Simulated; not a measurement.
**Computed properties of GeF4 (I-43m)**

All numbers come from a PAW code. (Simulation; no magnetic order is allowed.)

The cell is GeF4 (started from an entry of an open crystallographic database); cell and atoms were relaxed with r2SCAN+rVV10. The symmetry is I-43m (No. 217, cubic); conventional cell a = 5.270 Å, 14.63 Å³ an atom. Around Ge lie 4 F at 1.69 Å; around F lie 1 Ge at 1.69 Å.

```yaml
crystal:
  lattice:
    - [-2.63489, 2.63489, 2.63489]
    - [2.63489, -2.63489, 2.63489]
    - [2.63489, 2.63489, -2.63489]
  atoms:
    - { symbol: Ge, position: [0.00000, 0.00000, 0.00000] }
    - { symbol: F, position: [0.37052, 0.37052, 0.37052] }
    - { symbol: F, position: [0.62948, 0.00000, 0.00000] }
    - { symbol: F, position: [0.00000, 0.00000, 0.62948] }
    - { symbol: F, position: [0.00000, 0.62948, 0.00000] }
```

Relaxed lattice by functional, symmetry kept:

| functional | k mesh | a (Å) | volume (Å³/atom) |
| --- | --- | --- | --- |
| PBE-D3(BJ) | 6×6×6 | 5.587 | 17.44 |
| r2SCAN+rVV10 | 6×6×6 | 5.270 | 14.63 |
| PBE-D4 | 6×6×6 | 5.535 | 16.95 |

Band edges at fixed r2SCAN+rVV10 geometry:
```json
{"level": "LDA", "k mesh": "8×8×8", "gap (eV)": "5.25", "kind": "indirect", "edges": "H → Γ", "least direct gap (eV)": "5.66"}
{"level": "PBE", "k mesh": "8×8×8", "gap (eV)": "5.51", "kind": "indirect", "edges": "H → Γ", "least direct gap (eV)": "5.90"}
{"level": "PBE+SOC", "k mesh": "8×8×8", "gap (eV)": "5.50", "kind": "indirect", "edges": "H → Γ", "least direct gap (eV)": "5.88"}
{"level": "r2SCAN", "k mesh": "8×8×8", "gap (eV)": "6.37", "kind": "indirect", "edges": "H → Γ", "least direct gap (eV)": "6.74"}
{"level": "HSE06", "k mesh": "4×4×4", "gap (eV)": "7.94", "kind": "indirect", "edges": "H → Γ", "least direct gap (eV)": "8.26"}
{"level": "DDH-PBE0", "k mesh": "4×4×4", "gap (eV)": "12.09", "kind": "indirect", "edges": "H → Γ", "least direct gap (eV)": "12.31"}
{"level": "PBE0", "k mesh": "4×4×4", "gap (eV)": "8.72", "kind": "indirect", "edges": "H → Γ", "least direct gap (eV)": "9.03"}
{"level": "r2SCAN0", "k mesh": "4×4×4", "gap (eV)": "9.29", "kind": "indirect", "edges": "H → Γ", "least direct gap (eV)": "9.59"}
```
PBE: smearing of 0.02 eV; the others have fixed occupations.
Wave cutoffs: 420 eV, 500 eV (r2SCAN, r2SCAN0).

HSE06 gives an indirect gap of 7.94 eV, from H to Γ; the least direct gap is 8.26 eV at Γ. Spin-orbit coupling changes the PBE gap by -0.01 eV, to 5.50 eV.

r2SCAN covers 35 % of the step from PBE to HSE06. For gaps to 0.1 eV, spin-orbit coupling (up to 0.02 eV here) can be left out. All these functionals give a gap of the same kind, indirect.

r2SCAN (ground state on 6×6×6): The electronic dielectric tensor ε∞ is 1.92 in all directions. Born charges, averaged over directions: Ge +3.19, F -0.80 e. PBE (ground state on 6×6×6): ε∞: 1.98 in all directions. Born charges, averaged over directions: Ge +3.16, F -0.79 e.

Only the levels marked +SOC include spin-orbit coupling.

The meshes of the hybrids are coarse, so their gaps aren't converged to the digits shown.

Timing: 13 timed runs behind this (inputs of 5 atoms) took 3.1 to 44 s of wall time each (median 15 s), on 2 threads of AMD EPYC 7R13 (Zen 3), plus one NVIDIA H100 GPU for 5 of the runs. For example: LDA single point, 3.1 s on 2 threads; r2SCAN single point, 6.9 s on 2 threads; PBE-D4 relaxation, 12 s on 2 threads; PBE0 single point, 15 s on one NVIDIA H100 GPU, with 2 threads; PBE-D3(BJ) relaxation, 17 s on 2 threads; r2SCAN+rVV10 relaxation, 44 s on 2 threads. Launch command of the longest: `dft run input.yaml --threads 2 --pin off --max-ram 29491MiB --backend cpu --events-out ev --progress --plain --runs-dir out`. This isn't a like-for-like benchmark. The hosts were shared, and the program was a development build.
